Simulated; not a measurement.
# TiAu: the effect of functional

Crystal: TiAu.

```
CELL_PARAMETERS angstrom
4.61507 0.00000 0.00000
0.00000 2.95519 0.00000
0.00000 0.00000 4.94751
ATOMIC_POSITIONS crystal
Au 0.75000 0.50000 0.67589
Au 0.25000 0.50000 0.32411
Ti 0.75000 0.00000 0.17981
Ti 0.25000 0.00000 0.82019
```

The cell is a database's computed one.

Alike in all runs:

```yaml
Program: an electronic-structure code
Task: projected density of states
Potentials_or_basis: built-in PAW
k_mesh: 4 × 5 × 3
Occupations: fermi-dirac, width 0.05 eV
Spin: no spin polarisation
```

```csv
functional,cutoff,pressure (GPa),largest force (eV/Å)
LDA,420 eV (not typed: the program's choice for these potentials),-9.8,0.36
PBEsol,420 eV (not typed: the program's choice for these potentials),-5.5,0.35
r2SCAN,500 eV (not typed: the program's choice for these potentials),-2.0,0.38
HSE06,420 eV (not typed: the program's choice for these potentials),?,?
PBE0,420 eV (not typed: the program's choice for these potentials),-2.7,0.53
```

**Question.** What does the run with functional HSE06 give?

**Answer.** Pressure -2.2 GPa; largest force 0.56 eV/Å.

Caveats: all runs use coarse meshes; the PAW data sets come from PBE, with cores solved anew for the run's functional, which leaves a small shift of forces and pressure; the density of states is complete only up to the lowest level of the last band computed; the thresholds are loose for stress (some runs).

Time and hardware: 5 timed runs behind this (inputs of 4 atoms) took 4.3 to 72 s of wall time each (median 8.7 s), on 2 threads of Intel Xeon Platinum 8259CL (Skylake/Cascade Lake). Launch command: `dft run input.yaml --threads 2 --pin off --max-ram 5632MiB --backend cpu --events-out ev --progress --plain --runs-dir out`. The hosts were shared, so the times are rough. The program was a development build.
